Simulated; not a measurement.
AlAs: from supercell energies to defect levels (Se on the As site)

These are results of DFT PBE, scalar-relativistic, plane waves, PAW, not measurements. Settings: 420 eV cutoff, 2×2×2 k-mesh, shifted by half a step, Gaussian smearing of 0.01 eV, collinear spin in charge 0 alone.

Host crystal, relaxed:

```yaml
crystal:
  lattice:
    - [4.04165, 0.00000, 0.00000]
    - [-2.02083, 3.50017, 0.00000]
    - [0.00000, 0.00000, 6.64117]
  atoms:
    - { symbol: Al, position: [0.33333, 0.66667, 0.00070] }
    - { symbol: Al, position: [0.66667, 0.33333, 0.50070] }
    - { symbol: As, position: [0.33333, 0.66667, 0.37530] }
    - { symbol: As, position: [0.66667, 0.33333, 0.87530] }
```

The Se on the As site was set at (0.333, 0.667, 0.375) of the host cell, in a supercell of 36 sites (846 Å³), relaxed at fixed cell in each charge q, from a start with the atoms near it displaced at random. The host's Kohn–Sham gap is 1.70 eV and its static dielectric constant 11.5 (mean). For each charge: the supercell's free energy over the neutral one with q electrons exchanged at the valence band top, F(q) − F(0) + qE_v; the image-charge term; and the term that aligns the potential far from the defect with the host's.

```json
{"q": "+1", "F(q) − F(0) + qE_v (eV)": "-1.793", "image charge (eV)": "0.189", "alignment (eV)": "-0.001"}
{"q": "0", "F(q) − F(0) + qE_v (eV)": "0.000", "image charge (eV)": "0.000", "alignment (eV)": "0.000"}
{"q": "-1", "F(q) − F(0) + qE_v (eV)": "1.851", "image charge (eV)": "0.189", "alignment (eV)": "-0.132"}
```

Add the terms and find the levels between neighbouring charges, ε(q/q′) = [A(q′) − A(q)]/(q − q′), with and without the two corrections.

A(q): -1.605 eV for +1, 0.000 eV for 0, 1.908 eV for -1.
```csv
level,corrected (eV over E_v),uncorrected (eV)
(+1/0),1.61,1.79
(0/-1),1.91,1.85
```

As a check, a point charge in a simple cubic cell of this volume has q²αe²/(2εL) = 0.188 q² eV (e² = 14.40 eV Å, α = 2.837, L = 9.46 Å); the shape of the real cell and the anisotropy of ε can change it somewhat. The term grows as q², so it pushes donor levels down and acceptor levels up. The program doubts the alignment for q = -1, so levels beside it are uncertain by about that term.

Which of these charges is lowest with the Fermi level at the valence band top, at mid-gap and at the conduction band bottom?

The line A(q) + qE_F that lies lowest gives the charge: +1 at E_F = 0.00 eV, +1 at E_F = 0.85 eV, 0 at E_F = 1.70 eV. (0/-1) falls outside this Kohn–Sham gap, so the change of charge isn't reached within it; the real gap is usually wider and may hold a localised level, while a level that comes from a carrier in the host's bands only marks the band edge and moves with it. In charge 0 the cell has partly filled levels, from a carrier spread over the host's bands, a defect level that the small cell broadens into a band, or a degenerate defect level, so the levels beside it are doubtful. In charge -1 the extra carrier may sit in the host's bands, sampled away from their edge; a term of -0.17 eV would put the level beside it at that edge (it also undoes corrections that don't apply to a spread carrier) and isn't included above. Charges beyond those computed could lie lower near the band edges.

The neutral defect forms at 0.67 eV with atoms taken from and returned to the elements. What are the formation energies at those three Fermi levels, and what share of sites would hold the defect at 1200 K with E_F at mid-gap, if the host still stood at that temperature?

E_f = E_f(0) + A(q) + qE_F = -0.93, -0.08, 0.67 eV. With E_f this low the dilute formula fails: the defect would form in large numbers and pin the Fermi level, or these chemical potentials lie outside the host's range of stability. Both elements stand at their elemental potentials, a limit that the host or competing compounds often put out of reach. The small cell and the narrow Kohn–Sham gap leave errors of tenths of an eV or more.

This wurtzite form isn't the usual stable structure of the compound.

Timing: 7 of the runs behind this needed 1.9 to 86 s of wall time each (median 16 s), on 1 to 4 threads of AMD EPYC 9R45 (Zen 5) or Intel Xeon 6975P-C (Granite Rapids), where recorded. Among them: PBE single point, 5.8 s on 4 threads; PBE relaxation (3 runs), 25 to 86 s each on 4 threads. Launch command of the longest: `dft run input.yaml --threads 4 --pin off --max-ram 10240MiB --backend cpu --events-out ev --progress --plain --runs-dir out`. Each time covers all that its run computed. Some machines were shared, so the times are rough. The program was a development build.
